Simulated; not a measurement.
# In2S3: one candidate structure

Where does In2S3 go from the start given, structure reported for this formula (R-3c, No. 167)?

Program: an electronic-structure code. Level of theory: DFT PBE, scalar-relativistic, plane waves, PAW. These are calculated values, not measurements.

## Step 1: The system as given

The structure is trigonal, space group R-3c (No. 167). Conventional cell: a = 6.561 Å, b = 6.561 Å, c = 17.570 Å, α = 90.00°, β = 90.00°, γ = 120.00°. In (site symmetry 3) is surrounded by 6 S at 2.51 to 2.75 Å. S (site symmetry 2) has 4 In at 2.51 to 2.75 Å as nearest neighbours.

Coordinates:

```
In S
1.0
     3.28050    1.89400    5.85667
    -3.28050    1.89400    5.85667
     0.00000   -3.78800    5.85667
In S
4 6
Direct
  0.85500 0.85500 0.85500
  0.64500 0.64500 0.64500
  0.14500 0.14500 0.14500
  0.35500 0.35500 0.35500
  0.06000 0.44000 0.75000
  0.75000 0.06000 0.44000
  0.44000 0.75000 0.06000
  0.94000 0.56000 0.25000
  0.25000 0.94000 0.56000
  0.56000 0.25000 0.94000
```

## Step 2: Quick check of gap, pressure and forces

Input file input.yaml:

```yaml
crystal:
  lattice:
    - [3.2805015861, 1.8939984738, 5.85667]
    - [-3.2805015861, 1.8939984738, 5.85667]
    - [0.0, -3.7879969476, 5.85667]
  atoms:
    - { symbol: In, position: [0.855, 0.855, 0.855] }
    - { symbol: In, position: [0.645, 0.645, 0.645] }
    - { symbol: In, position: [0.145, 0.145, 0.145] }
    - { symbol: In, position: [0.355, 0.355, 0.355] }
    - { symbol: S, position: [0.06, 0.44, 0.75] }
    - { symbol: S, position: [0.75, 0.06, 0.44] }
    - { symbol: S, position: [0.44, 0.75, 0.06] }
    - { symbol: S, position: [0.94, 0.56, 0.25] }
    - { symbol: S, position: [0.25, 0.94, 0.56] }
    - { symbol: S, position: [0.56, 0.25, 0.94] }
basis:
  ecutwfc: 420
kpoints:
  mp_grid: { grid: [3, 3, 3] }
hamiltonian:
  xc: pbe
scf:
  occupations: { method: gaussian, width: 0.1 }
  lower_state_search: "off"
output:
  forces: true
  stress: true
  eigenvalues: true
```

Command:

```
dft run input.yaml --threads 1 --pin off --max-ram 2560MiB --backend cpu --events-out ev --progress --plain --runs-dir out
```

Log, shortened:

```text
[...]
SCF converged after 6 iterations
Free energy (F): -27808.747183 eV
[...]
E sigma→0 (E₀):  -27808.747183 eV
Entropy (-TS):   -0.000001 eV (-0.000 meV/atom)
Fermi energy:    7.364229 eV
[...]
--- Forces (eV/Å), atoms counted from 1 ---
  atom   1  In     0.00000000    -0.00000000    -0.35151210
  atom   2  In    -0.00000000     0.00000000     0.35151210
  atom   3  In    -0.00000000     0.00000000     0.35151210
  atom   4  In     0.00000000    -0.00000000    -0.35151210
  atom   5  S     -0.67972555    -0.00000000     0.00000000
  atom   6  S      0.33986278    -0.58865959    -0.00000000
  atom   7  S      0.33986278     0.58865959     0.00000000
  atom   8  S      0.67972555    -0.00000000    -0.00000000
[...]
--- Stress (GPa, compression-positive) ---
        4.337972       0.000000       0.000000
        0.000000       4.337972       0.000000
       -0.000000       0.000000       3.143209
  P = ⅓ Tr σ = 3.9397 GPa (39.397 kbar)
--- Band table (eV; the first three rows and the last of 6) ---
[...]
```

It took 6 s on 1 thread of Intel Xeon Platinum 8488C (Sapphire Rapids), shared host; peak memory 0.5 GiB.

The probe gives pressure 3.9 GPa, largest force 0.68 eV/Å, gap on this mesh 0.62 eV. Stress or forces are large, so a loose relaxation on a coarse mesh comes first.

(Continued in part 2 of 3.)
